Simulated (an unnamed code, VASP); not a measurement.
## GeSe2: VASP beside the unnamed code

Contents of INCAR:

```
SYSTEM = GeSe2
PREC = Accurate ; ENCUT = 600
EDIFF = 1E-6 ; ISMEAR = 0
SIGMA = 0.02 ; LREAL = .FALSE.
LASPH = .TRUE. ; NELM = 100
ALGO = Fast ; ISIF = 3
LWAVE = .FALSE. ; LCHARG = .FALSE.
GGA = PE ; IBRION = 2
NSW = 100 ; EDIFFG = -0.005
```

File KPOINTS:

```
regular mesh
0
G
  6 6 6
  0 0 0
```

Contents of POSCAR:

```
GeSe2
1.0
   -2.9683150457      2.9683150457      4.7856540259
    2.9683150457     -2.9683150457      4.7856540259
    2.9683150457      2.9683150457     -4.7856540259
Ge Se
2 4
Direct
    0.7500000000      0.2500000000      0.5000000000
    0.0000000000      0.0000000000      0.0000000000
    0.6370432200      0.6250000000      0.5120432200
    0.3750000000      0.8870432200      0.0120432200
    0.8750000000      0.3629567800      0.9879567800
    0.1129567800      0.1250000000      0.4879567800
```

Input for the unnamed code:

```yaml
crystal:
  lattice:
    - [-2.9683150457, 2.9683150457, 4.7856540259]
    - [2.9683150457, -2.9683150457, 4.7856540259]
    - [2.9683150457, 2.9683150457, -4.7856540259]
  atoms:
    - { symbol: Ge, position: [0.75, 0.25, 0.5] }
    - { symbol: Ge, position: [0.0, 0.0, 0.0] }
    - { symbol: Se, position: [0.63704322, 0.625, 0.51204322] }
    - { symbol: Se, position: [0.375, 0.88704322, 0.01204322] }
    - { symbol: Se, position: [0.875, 0.36295678, 0.98795678] }
    - { symbol: Se, position: [0.11295678, 0.125, 0.48795678] }
basis:
  ecutwfc: 420
kpoints:
  mp_grid: { grid: [6, 6, 6] }
hamiltonian:
  xc: pbe
scf:
  occupations: { method: gaussian, width: 0.02 }
output:
  forces: true
  stress: true
  eigenvalues: true
relax:
  adjacent_minimum: "off"
  f_tol: 0.005
  max_steps: 80
  cell: { stress_tol: 0.05 }
```

The cell comes from a database or a generator and needn't be the stable form of this composition.

Alike in both runs: task relaxation of cell and atoms; functional PBE; k mesh 6 × 6 × 6; occupations gaussian, width 0.02 eV; no spin polarisation.

|  | VASP | unnamed code |
| --- | --- | --- |
| version | VASP 6.6.1 | unnamed code |
| potentials or method | VASP PAW PBE potentials, release 64 (Ge_d, Se) | scalar-relativistic, plane waves, PAW |
| plane-wave cutoff (eV) | 600 | 420 |
| valence electrons in the cell | 52 | 92 |

```tsv
	VASP	unnamed code	unnamed code less VASP
gap on the k mesh at the Fermi level, each at its own relaxed structure (eV)	1.63	1.63	-0.004
relaxed volume (Å³/atom)	29.61	29.52	-0.084
relaxed cell length with the largest relative difference (Å)	6.453	6.465	+0.0119
energy change over the relaxation (meV/atom)	-8	-7	+0.5
```

The two sets of potentials don't hold the same shells in valence.

A k mesh can miss the band edges.
